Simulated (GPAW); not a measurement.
Runs of GPAW 26.7.0 on Sb2Ru. Symmetry: Pnnm, No. 58, orthorhombic system. Conventional cell: a = 5.951 Å, b = 6.674 Å, c = 3.179 Å, α = 90.00°, β = 90.00°, γ = 90.00°. Around Sb (site symmetry m) lie 3 Ru at 2.63 to 2.65 Å and 1 Sb at 2.86 Å. Ru (site symmetry 2/m) has 6 Sb at 2.63 to 2.65 Å as nearest neighbours. 

| task | level | potentials or basis | smearing | maxiter | convergence | response ecut | response k mesh | response bands | gap on the mesh (eV) | pressure (GPa) | largest force (eV/Å) |
| --- | --- | --- | --- | --- | --- | --- | --- | --- | --- | --- | --- |
| single point | LDA | the program's PAW data sets (release 1.2.1) made for this functional, pw | fermi-dirac 0.05 eV | 120 | default | - | - | - | 0.19 | -5.7 | (b) |
| dielectric tensor | LDA | the program's PAW data sets (release 1.2.1) made for this functional, pw | fermi-dirac 0.001 eV | 150 | - | 80 eV | 5 × 4 × 8 | 94 | 0.19 | - | - |
| dielectric tensor | PBEsol | PAW data sets generated in the run's folder for this functional, pw | fermi-dirac 0.001 eV | 150 | - | 80 eV | 5 × 4 × 8 | 94 | 0.19 | - | - |
| single point | PBEsol | PAW data sets generated in the run's folder for this functional, pw | fermi-dirac 0.05 eV | 120 | default | - | - | - | 0.20 | -2.8 | (a) |

Alike in all rows: no spin polarisation; cell as given; k mesh 3 × 3 × 6; cutoff (eV) 450.

Task: Fill in the values left out.

Result: (a) 0.18; (b) 0.20.

Caveats: spin-orbit coupling is left out, which moves the levels of the heavy elements; an odd mesh through Γ misses points on the zone boundary, where band edges often lie; the cutoff is short for stress and forces, so pressures can be off by a GPa or more (some runs); the dielectric constant isn't converged in the k mesh (some runs); the long-wavelength limit can be off by several per cent where d states take part (some runs); the gap is small at this level, which inflates the dielectric constant (some runs).

A k mesh can miss the band edges, and the runs leave out spin-orbit coupling on Ru, Sb.

Not every run made on this cell is shown here.

Time and hardware: 4 timed runs behind this (inputs of 6 atoms) took 2.6 to 45 min of wall time each, on one thread of Arm Neoverse N1. Of these: LDA single point, 2.6 min; PBEsol single point, 2.7 min. This isn't a like-for-like benchmark. The hosts were shared with other jobs.
